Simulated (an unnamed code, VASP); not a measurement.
# SnO2 (Cassiterite) in two plane-wave programs

Wanted: the spread between two codes on one cell, functional and k mesh. The cell is taken from a series of runs on this material, whose earlier steps may have relaxed, scaled, displaced or heated it; both programs get it as it stands.

Calculated with the unnamed code; plane waves, with VASP 6.6.1 beside it; PBEsol, spin-orbit coupling.

**1. The starting structure**

The structure is tetragonal, space group P4_2/mnm (No. 136). Conventional cell: a = 4.738 Å, b = 4.738 Å, c = 3.187 Å, α = 90.00°, β = 90.00°, γ = 90.00°. Nearest to Sn lie 6 O at 2.05 to 2.06 Å. Nearest to O lie 3 Sn at 2.05 to 2.06 Å. Farther neighbours and most contacts between anions are not listed.

**2. The unnamed code: single point, PBEsol, spin-orbit coupling**

The unnamed code runs on its PAW fully relativistic soft_1 files.

With cell and atoms fixed, the geometry can't cause a difference; cores, projectors, grids and the points listed under the comparison can.

input.yaml reads:

```yaml
crystal:
  lattice:
    - [4.738, 0.0, 0.0]
    - [0.0, 4.738, 0.0]
    - [0.0, 0.0, 3.1865]
  atoms:
    - { symbol: Sn, position: [0.0, 0.0, 0.0] }
    - { symbol: Sn, position: [0.5, 0.5, 0.5] }
    - { symbol: O, position: [0.3071, 0.3071, 0.0] }
    - { symbol: O, position: [0.1929, 0.8071, 0.5] }
    - { symbol: O, position: [0.6929, 0.6929, 0.0] }
    - { symbol: O, position: [0.8071, 0.1929, 0.5] }
kpoints:
  mp_grid: { grid: [5, 5, 7] }
  band_path:
    path:
      - [[0.0, 0.0, 0.0], [0.0, 0.5, 0.0], [0.5, 0.5, 0.0], [0.0, 0.0, 0.0], [0.0, 0.0, 0.5], [0.0, 0.5, 0.5], [0.5, 0.5, 0.5], [0.0, 0.0, 0.5]]
      - [[0.0, 0.5, 0.0], [0.0, 0.5, 0.5]]
      - [[0.5, 0.5, 0.0], [0.5, 0.5, 0.5]]
    npoints: 6
scf:
  occupations: { method: fixed }
  n_extra_bands: 20
hamiltonian:
  xc: pbesol
  pseudopotentials: { kind: paw_fr, paw: { folder: soft_1 }, xc_functional: pbe }
magnetization:
  noncollinear: true
  spin_orbit: true
output:
  optics:
    e_range: [0, 10]
    de: 0.025
    sigma: 0.1
    nscf_kmesh: { grid: [6, 6, 8] }
    kdotp_interpolation: "on"
    bands: { spectra_wanted_up_to: 10 }
  write_bands: true
```

The run is started by

```bash
$ dft run input.yaml --threads 8 --pin off --max-ram 20480MiB --backend cpu --events-out ev --progress --plain --runs-dir out
```

Numbers of over 12 decimals in the logs are rounded to 6 here.

The log of the run:

```text
scf.n_extra_bands = 20 over 52 filled bands (N_el = 52.0): the run solves 72 bands
Engine: dft, aarch64-unknown-linux-gnu
Pseudopotentials: kind: paw_fr
Pseudopotential: Sn, paw, valence charge 14, recommended cutoff 420 eV (normal), soft_1/Sn.paw
Pseudopotential: O, paw, valence charge 6, recommended cutoff 420 eV (normal), soft_1/O.paw
Functional definition: PBEsol
  exchange = pbesol_x
  correlation = pbesol_c
non-collinear run that drives no moment, with spin-orbit: no starting moment large enough to seed its density (crystal.atoms[].spin), no starting occupations that ask for one, no magnetisation constraint and no magnetic field, so the semilocal B_xc is pinned to zero
Crystal: 6 atoms, lattice volume = 71.533 Å³
Basis set: ecut = 420 eV, 1411 PW (Γ)
Bands: 72, of which v1, the nominal top of the filled ones, is band 52 counted from 1 (51 counted from 0)
Symmetry: 16 space group operations + 16 with time reversal
Magnetic group: BNS 136.496 (UNI 1156), of the structure as read, at distance tolerance 4.2e-5 Å
k-points: 24 of 175
Projection manifold: j_resolved (fully-relativistic pseudo-atomic orbitals)
Non-local potential: Sn, projectors of the file, resolved by j, l = 0: 2, l = 1: 4, l = 2: 4, l = 3: 2
Non-local potential: O, projectors of the file, resolved by j, l = 0: 2, l = 1: 4, l = 2: 2
PAW form: soft (Blöchl's): semilocal exchange-correlation on the pseudo side does not see the compensation charge
PAW frozen core: Sn, regenerated for the run's functional, and the local potential with it (the file was generated under x = pbe(κ = 0.804, μ = 0.219515), c = pbe(β = 0.066725))
PAW frozen core: O, regenerated for the run's functional, and the local potential with it (the file was generated under x = pbe(κ = 0.804, μ = 0.219515), c = pbe(β = 0.066725))
PAW one-centre angular grid: Sn, 590 points (default); XC on 64 Gauss nodes
PAW one-centre angular grid: O, 110 points (default); XC on 64 Gauss nodes
Initial density: superposition of atomic densities (chi_scale 0.1, normalization cell, long waves kept (reshape's long-wave potential 0.00 eV rms))
Initial wavefunctions: pseudopotential atomic-orbital guess
Functional: x = pbesol(κ = 0.804, μ = 0.123457), c = pbesol(β = 0.046)
SCF iter   1: F=—  HF=-14147.988063 eV  |F-HF|=—  |Δ(HF+E_count)|=         —  Δρ=7.16e-2  dr2=2.75e0  dr2_m=0.00e0 (ungated)  ethr=3.10e-3  |M|=0.00e0 ∫|m|=0.00e0 μB  |m|>n=0.0e0 m-floor=0.0e0 τ_xc=0.0e0  β_m=0.30  ⟨swp⟩=4.3  Hψ=3583  notcnv=0  defer=384
preconditioner: auto → Resta (q_TF=auto, 2.587 Å⁻¹)  ε∞=3.1  [insulator: Δε(μ)=1.567 eV  Ē_g=21.819 eV  n_scr=18 (ndim 8)  ℏωp=31.7 eV  f_vac=0.000  ε∞_Penn≈3.1]
spin=Noncollinear: Resta preconditioning applied to the charge; magnetization (m_x, m_y, m_z) channels mix plain (no charge-response kernel on spin).
SCF iter   2: F=—  HF=-14147.561405 eV  |F-HF|=—  |Δ(HF+E_count)|=   4.27e-1  Δρ=4.64e-2  dr2=1.02e0  dr2_m=0.00e0 (ungated)  ethr=3.10e-3  |M|=0.00e0 ∫|m|=0.00e0 μB  |m|>n=0.0e0 m-floor=0.0e0 τ_xc=0.0e0  β_m=0.51  ⟨swp⟩=2.0  Hψ=1057  notcnv=0  defer=382
SCF iter   3: F=—  HF=-14147.375207 eV  |F-HF|=—  |Δ(HF+E_count)|=   1.86e-1  Δρ=1.29e-2  dr2=7.50e-2  dr2_m=0.00e0 (ungated)  ethr=1.96e-3  |M|=0.00e0 ∫|m|=0.00e0 μB  |m|>n=0.0e0 m-floor=0.0e0 τ_xc=0.0e0  β_m=0.62  ⟨swp⟩=3.0  Hψ=1366  notcnv=0  defer=382
SCF iter   4: F=—  HF=-14147.372362 eV  |F-HF|=—  |Δ(HF+E_count)|=   2.85e-3  Δρ=2.05e-3  dr2=2.10e-3  dr2_m=0.00e0 (ungated)  ethr=1.44e-4  |M|=0.00e0 ∫|m|=0.00e0 μB  |m|>n=0.0e0 m-floor=0.0e0 τ_xc=0.0e0  β_m=0.70  ⟨swp⟩=2.6  Hψ=976  notcnv=0  defer=384
SCF iter   5: F=—  HF=-14147.373950 eV  |F-HF|=—  |Δ(HF+E_count)|=   1.59e-3  Δρ=6.70e-4  dr2=2.30e-4  dr2_m=0.00e0 (ungated)  ethr=4.03e-6  |M|=0.00e0 ∫|m|=0.00e0 μB  |m|>n=0.0e0 m-floor=0.0e0 τ_xc=0.0e0  β_m=0.85  ⟨swp⟩=2.2  Hψ=994  notcnv=0  defer=384
SCF iter   6: F=—  HF=-14147.374166 eV  |F-HF|=—  |Δ(HF+E_count)|=   2.16e-4  Δρ=9.06e-5  dr2=4.14e-6  dr2_m=0.00e0 (ungated)  ethr=4.43e-7  |M|=0.00e0 ∫|m|=0.00e0 μB  |m|>n=0.0e0 m-floor=0.0e0 τ_xc=0.0e0  β_m=0.93  ⟨swp⟩=2.0  Hψ=1063  notcnv=0  defer=384
SCF iter   7: F=—  HF=-14147.374166 eV  |F-HF|=—  |Δ(HF+E_count)|=   6.85e-7  Δρ=1.52e-5  dr2=1.39e-7  dr2_m=0.00e0 (ungated)  ethr=7.96e-9  |M|=0.00e0 ∫|m|=0.00e0 μB  |m|>n=0.0e0 m-floor=0.0e0 τ_xc=0.0e0  β_m=0.96  ⟨swp⟩=2.1  Hψ=1208  notcnv=0  defer=342
SCF iter   8: F=—  HF=-14147.374166 eV  |F-HF|=—  |Δ(HF+E_count)|=   8.98e-8  Δρ=2.13e-6  dr2=3.61e-9  dr2_m=0.00e0 (ungated)  ethr=2.67e-10  |M|=0.00e0 ∫|m|=0.00e0 μB  |m|>n=0.0e0 m-floor=0.0e0 τ_xc=0.0e0  β_m=0.98  ⟨swp⟩=2.2  Hψ=1051  notcnv=0  defer=342
SCF iter   9: F=—  HF=-14147.374166 eV  |F-HF|=—  |Δ(HF+E_count)|=   3.81e-9  Δρ=4.51e-7  dr2=1.18e-10  dr2_m=0.00e0 (ungated)  ethr=6.94e-12  |M|=0.00e0 ∫|m|=0.00e0 μB  |m|>n=0.0e0 m-floor=0.0e0 τ_xc=0.0e0  β_m=0.99  ⟨swp⟩=2.4  Hψ=1221  notcnv=0  defer=342
SCF iter  10: F=-14147.374166 eV  HF=-14147.374166 eV  |F-HF|=5.46e-12  |Δ(HF+E_count)|=  1.33e-10  Δρ=7.41e-8  dr2=2.42e-12  dr2_m=0.00e0 (ungated)  ethr=1.00e-12  |M|=0.00e0 ∫|m|=0.00e0 μB  |m|>n=0.0e0 m-floor=0.0e0 τ_xc=0.0e0  ⟨swp⟩=11.7  Hψ=4382  notcnv=0
SCF 1 converged in 10 iterations: F = -14147.374166 eV  dr2 = 2.42e-12
  greatest PAW one-centre occupation: 0.996 electrons in one spin orbital (limit 2), on the Sn atom at site 0 (counted from 0), in its partial waves of l = 2
NSCF: frozen V_eff on 57 k-points
NSCF: frozen V_eff on 50 k-points
output.optics: what the bands over the 86 summed would add to eps1, eps2 and the energy-loss function is held between a lower and an upper bound (8 Lanczos steps). eps1, eps2 and their loss function (loss_summed_bands) are given on every row as the summed bands alone make them. Along an axis, on a row where the two bounds hold the loss function to about 1 % of the greater of itself and 0.5 % of |1/eps|, its cell (loss_completed) is given, with the completed eps1 and eps2 that it is formed of (a cell that is left empty reads nan in the table and null in the record). The two bounds hold it so along every axis on all 401 rows up to 10.000 eV. [rest of the remark cut]
SCF converged after 10 iterations
Magnetization: |M| = 0.0000 μB,  M = (+0.0000, +0.0000, +0.0000) μB
Absolute magnetization: 0.0000 μB (∫|m|)
  site 0: m = (+0.0000, +0.0000, +0.0000) μB, |m| = 0.0000 μB  (R = 0.85 Å)
  site 1: m = (+0.0000, +0.0000, +0.0000) μB, |m| = 0.0000 μB  (R = 0.85 Å)
  site 2: m = (+0.0000, +0.0000, +0.0000) μB, |m| = 0.0000 μB  (R = 0.85 Å)
  site 3: m = (+0.0000, +0.0000, +0.0000) μB, |m| = 0.0000 μB  (R = 0.85 Å)
  site 4: m = (+0.0000, +0.0000, +0.0000) μB, |m| = 0.0000 μB  (R = 0.85 Å)
  site 5: m = (+0.0000, +0.0000, +0.0000) μB, |m| = 0.0000 μB  (R = 0.85 Å)
Free energy (F): -14147.374166 eV
Harris-Foulkes:  -14147.374166 eV  (|F-HF|=5.46e-12)
Internal energy: -14147.374166 eV  (E = F + TS)
E sigma→0 (E₀):  -14147.374166 eV
Fermi energy:    9.429735 eV
--- Per-component energies (eV) ---
  E_band       = -118.098284
  E_kinetic    = 1018.078095
  E_local      = -3163.492609  (includes V_loc(G=0)·N_el)
  E_nonlocal   = 507.510289
  E_hartree    = 1438.593832
  E_xc         = -530.895493
  E_vxc        = -522.898843  (∫ρ·V_xc dr)
  E_paw        = -9235.037421  (= ΣΔE_a)
  E_vpaw       = -834.486832  (= ΣTr[D̂ρ^β])
  E_aug_tail   = 0.003946  (compensation charges beyond the density's cutoff)
  E_ewald      = -4182.851779
  E_core_change = 0.716974  (= ΣΔE_core)
  E_smearing   = -0.000000  (= −TS)
  E_closure    = 0.000000  (closes the sum)
  Σ components = -14147.374166   (vs F -14147.374166, Δ=0.00e0)
--- Band table (eV; the first three rows and the last of 24) ---
  k-point 0: bands = [... 48 lower, 8.6560, 8.6560, 9.4297, 9.4297, 10.6171, 10.6171, 15.4800, 15.4800, ... 16 higher]
  k-point 1: bands = [... 48 lower, 8.6852, 8.6852, 9.2565, 9.2565, 11.8152, 11.8152, 15.8880, 15.8880, ... 16 higher]
  k-point 2: bands = [... 48 lower, 8.5240, 8.5240, 8.7764, 8.7764, 13.6502, 13.6502, 16.3417, 16.3417, ... 16 higher]
  k-point 23: bands = [... 48 lower, 8.5388, 8.5388, 8.5718, 8.5718, 14.4407, 14.4407, 14.5423, 14.5423, ... 16 higher]
```

Elapsed: 2.2 min, on 8 threads of Arm Neoverse V2, shared host; peak memory 3 GiB.

The column dr2 measures how far the density is from self-consistency, as an energy; F and HF (Harris–Foulkes) agree once it is small.

**3. VASP: single point, PBEsol, spin-orbit coupling**

The same cell, functional and mesh now go to VASP, with its own data sets.

Lines of VASP's logs that name or quote its potential files are left out.

INCAR reads:

```
SYSTEM = SnO2
PREC = Accurate
ENCUT = 520
EDIFF = 1E-06
NELM = 200
ISMEAR = 0
SIGMA = 0.01
LREAL = .FALSE.
ALGO = Normal
GGA = PS
LNONCOLLINEAR = .TRUE.
MAGMOM = 0 0 0 0 0 0 0 0 0 0 0 0 0 0 0 0 0 0
NBANDS = 64
GGA_COMPAT = .FALSE.
LASPH = .TRUE.
LSORBIT = .TRUE.
LORBIT = 11
LWAVE = .FALSE.
LCHARG = .FALSE.
ISIF = 2
EFERMI = MIDGAP
KPAR = 2
```

POSCAR reads:

```
SnO2
1.0
    4.7380000000      0.0000000000      0.0000000000
    0.0000000000      4.7380000000      0.0000000000
    0.0000000000      0.0000000000      3.1865000000
Sn O
2 4
Direct
    0.0000000000      0.0000000000      0.0000000000
    0.5000000000      0.5000000000      0.5000000000
    0.3071000000      0.3071000000      0.0000000000
    0.1929000000      0.8071000000      0.5000000000
    0.6929000000      0.6929000000      0.0000000000
    0.8071000000      0.1929000000      0.5000000000
```

KPOINTS reads:

```
Automatic mesh
0
Gamma
5 5 7
0 0 0
```

PAW data sets: Sn_d and O (PBE family, release 64).

The run is started by

```bash
$ mpirun -np 2 vasp_ncl
```

The log of the run:

```text
[banner, memory and clock lines left out]
running    2 mpi-ranks, on    1 nodes
 distrk:  each k-point on    1 cores,    2 groups
 distr:  one band on    1 cores,    1 groups

 POSCAR found type information on POSCAR SnO
 POSCAR found :  2 types and       6 ions
|                                                                             |
|               ----> ADVICE to this user running VASP <----                  |
|                                                                             |
|     You enforced a specific xc type in the INCAR file but a different       |
|     [... a line on the potential file left out ...]
|     I HOPE YOU KNOW WHAT YOU ARE DOING!                                     |
|                                                                             |

 LDA part: xc-table for (Slater+PW92), standard interpolation
 POSCAR, INCAR and KPOINTS ok, starting setup
 FFT: planning ... GRIDC
 FFT: planning ... GRID_SOFT
 FFT: planning ... GRID
 WAVECAR not read
 entering main loop
       N       E                     dE             d eps       ncg     rms          rms(c)
DAV:   1     0.810723057918E+03    0.81072E+03   -0.23929E+04  3528   0.258E+03
DAV:   2     0.132269676708E+03   -0.67845E+03   -0.64328E+03  3232   0.806E+02
DAV:   3    -0.307681710750E+02   -0.16304E+03   -0.15888E+03  3328   0.283E+02
DAV:   4    -0.447818599593E+02   -0.14014E+02   -0.13861E+02  3816   0.925E+01
DAV:   5    -0.452006545199E+02   -0.41879E+00   -0.41742E+00  3656   0.165E+01    0.150E+01
DAV:   6    -0.396515831302E+02    0.55491E+01   -0.18380E+01  4864   0.683E+01    0.587E+00
DAV:   7    -0.397628860174E+02   -0.11130E+00   -0.22919E+00  3456   0.933E+00    0.331E+00
DAV:   8    -0.397264562395E+02    0.36430E-01   -0.29815E-01  4288   0.578E+00    0.109E+00
DAV:   9    -0.397104805444E+02    0.15976E-01   -0.42007E-02  4624   0.335E+00    0.355E-01
DAV:  10    -0.397103417051E+02    0.13884E-03   -0.13465E-02  4888   0.124E+00    0.133E-01
DAV:  11    -0.397104591731E+02   -0.11747E-03   -0.29220E-03  4504   0.653E-01    0.332E-02
DAV:  12    -0.397104591222E+02    0.50859E-07   -0.18315E-04  4208   0.201E-01    0.882E-03
DAV:  13    -0.397104627556E+02   -0.36334E-05   -0.34599E-05  4320   0.456E-02    0.107E-02
DAV:  14    -0.397104609347E+02    0.18208E-05   -0.48399E-06  3744   0.305E-02    0.225E-03
DAV:  15    -0.397104607378E+02    0.19696E-06   -0.68788E-07  2128   0.924E-03
   1 F= -.39710461E+02 E0= -.39710461E+02  d E =0.000000E+00  mag=     0.0000     0.0000    -0.0000
```

(Part 1 of 2 ends here.)

[Lines on the potential files, build, host, timing and source positions are cut from VASP's logs without a mark.]

[Logs are printed without paths, hosts, clocks, repeated set-up lines and the standing remarks that a program may print on its own settings, such as how far it seeks lower states.]

[Hosts, paths, dates, database ids (printed as entryN), source tags and the programs' standing remarks are cut or masked in the printed files.]

[VASP runs that did not converge can be left out without a line of their own.]
